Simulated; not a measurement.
## YB2, space group P6/mmm: a projected density of states

Computed with an electronic-structure code, Python API.

Script `pdos_yb2.py`:
```python
# -*- coding: utf-8 -*-
from dataclasses import dataclass

import dft as az
import numpy as np


@dataclass(frozen=True)
class Settings:
    kgrid: tuple[int, ...] = (6, 6, 5)
    mixing_beta: float = 0.5
    tolerance: float = 1e-06
    xc: str = "pbesol"
    vdw: str = "d3bj"
    extra_bands: int = 12


opts = Settings()


def main():
    lattice = az.Lattice.of(
        (3.3042, 0.0, 0.0),
        (-1.6521, 2.861521, 0.0),
        (0.0, 0.0, 3.8465),
    )
    sites = [
        ("Y", (0.0, 0.0, 0.0)),
        ("B", (1 / 3, 2 / 3, 0.5)),
        ("B", (2 / 3, 1 / 3, 0.5)),
    ]
    system = az.Crystal(lattice=lattice)
    for symbol, position in sites:
        system = system.atom(symbol, position)

    job = system.calculation()
    job = job.basis(24 * az.Ha)
    job = job.kpoints(*opts.kgrid).occupations(az.OccupationsMethod.METHFESSEL_PAXTON)
    job = job.mixing("anderson", beta=opts.mixing_beta)
    job = job.scf(tolerance=opts.tolerance)
    job = job.functional(opts.xc, dispersion=opts.vdw).scf(extra_bands=opts.extra_bands)
    job = job.density_of_states(projected=True, method="smearing", broadening_width=0.15, energy_step=0.1)
    session = job.session()
    planned = session.plan(threads=1)
    result = planned.execute()
    r = result.report

    dos = result.density_of_states()
    energy = np.asarray(dos.energies_ev) - dos.fermi_ev
    curves = {}
    for site in result.projected_density_of_states().sites:
        for shell in site.shells:
            weight = sum(np.sum(curve.g_bin_mean_per_ev, axis=0) for curve in shell.curves)
            name = f"{site.species} {shell.label}"
            curves[name] = curves.get(name, 0) + weight

    print("E-EF   " + " ".join(f"{name:>8s}" for name in curves))
    for e in np.arange(-10, 6 + 0.1, 1.0):
        print(f"{e:5.1f}  " + " ".join(f"{np.interp(e, energy, g):8.3f}" for g in curves.values()))


if __name__ == "__main__":
    main()
```

```console
$ python pdos_yb2.py
E-EF       Y 4S     Y 5S     Y 4P     Y 4D     B 2S     B 2P
-10.0     0.009    0.083    0.005    0.008    0.132    0.019
 -9.0     0.008    0.054    0.020    0.023    0.221    0.071
 -8.0     0.000    0.001    0.006    0.032    0.057    0.025
 -7.0     0.000    0.000    0.005    0.029    0.075    0.043
 -6.0     0.000    0.000    0.009    0.030    0.080    0.078
 -5.0     0.000    0.000    0.001    0.009    0.016    0.029
 -4.0     0.016    0.037    0.011    0.048    0.025    0.271
 -3.0     0.018    0.045    0.039    0.271    0.088    1.368
 -2.0     0.002    0.005    0.013    0.233    0.047    0.752
 -1.0     0.000    0.002    0.010    0.047    0.002    0.298
  0.0     0.002    0.036    0.021    1.340    0.017    0.602
  1.0     0.000    0.030    0.003    0.452    0.005    0.083
  2.0     0.000    0.017    0.001    0.351    0.000    0.080
  3.0     0.000    0.010    0.002    0.486    0.023    0.316
  4.0     0.001    0.024    0.005    1.022    0.165    0.492
  5.0     0.000    0.029    0.004    1.654    0.101    0.510
  6.0     0.001    0.055    0.003    1.153    0.147    0.305
```

Reading the output:
- The settings weren't tested for convergence.
- Dispersion corrections can be off by several per cent in the lattices of metals, and by several GPa in the pressure at a fixed cell.
- The mesh is modest for a metal, so energies can be off by several to tens of meV an atom and pressures by half a GPa or more; differences at equal mesh fare better.
- The starting cell is as deposited in a crystallographic database; the results hold for this polymorph, which needn't be the stable one.
- Curves are summed over the cell's atoms. Only shells that the potentials hold have channels, so projections don't add up to the total, least of all where a shell is missing (p of most metals); heights and places of peaks move with the mesh.
- The density of states is complete only as far up as bands were computed.
- The whole script took 3 s on 1 thread of Intel(R) Xeon(R) Platinum 8259CL CPU @ 2.50GHz (Skylake/Cascade Lake), on a shared host, peak memory 0.39 GiB.
